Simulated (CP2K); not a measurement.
GaP:

```
CELL_PARAMETERS angstrom
3.84172 0.00000 0.00000
-1.92086 3.32703 0.00000
0.00000 0.00000 6.33293
ATOMIC_POSITIONS crystal
Ga 0.33333 0.66667 0.00005
Ga 0.66667 0.33333 0.50005
P 0.33333 0.66667 0.37395
P 0.66667 0.33333 0.87395
```

Measurements of this composition are mostly on another form, of space group No. 216.

Program: CP2K 2026.2. Alike in all runs: task band structure; no spin polarisation; cell as given; k mesh 8 × 8 × 4.

Problem. Order these runs on this cell by their band gap on the k mesh, lowest first.
A. level r2SCAN; potentials or basis POTENTIAL_UZH Ga GTH-SCAN-q13, P GTH-SCAN-q5; TZVP-MOLOPT-SCAN-GTH basis; smearing fermi-dirac 0.0259 eV; EPS_DEFAULT 1.0E-9; points a segment of the path (NPOINTS) 10; bands added on the path 2; CUTOFF of the grids 675 Ry
B. level PBE; potentials or basis POTENTIAL_UZH Ga GTH-PBE-q13, P GTH-PBE-q5; TZVP-MOLOPT-PBE-GTH basis; smearing fermi-dirac 0.05 eV; EPS_DEFAULT 1.0E-10; points a segment of the path (NPOINTS) 6; bands added on the path 6; CUTOFF of the grids 450 Ry
C. level LDA; potentials or basis GTH_POTENTIALS Ga GTH-PADE-q13, P GTH-PADE-q5; TZVP-MOLOPT-PBE-GTH basis; smearing fermi-dirac 0.05 eV; EPS_DEFAULT 1.0E-10; points a segment of the path (NPOINTS) 10; bands added on the path 2; CUTOFF of the grids 450 Ry

Solution. C (1.19 eV), B (1.36 eV), A (1.69 eV).

Caveats: the basis of atomic orbitals isn't converged, which shifts pressures, moduli and gaps.

Wall-clock times with 4 atoms in the input: LDA band structure, 73 s; PBE band structure, 74 s; r2SCAN band structure, 2.6 min. They ran on 2 threads of Arm Neoverse N1. Launch command: `OMP_NUM_THREADS=2 cp2k.psmp -i gap_bands.inp -o gap_bands.out`. Each time covers all that its run computed. The hosts were shared with other jobs, which can slow a run.
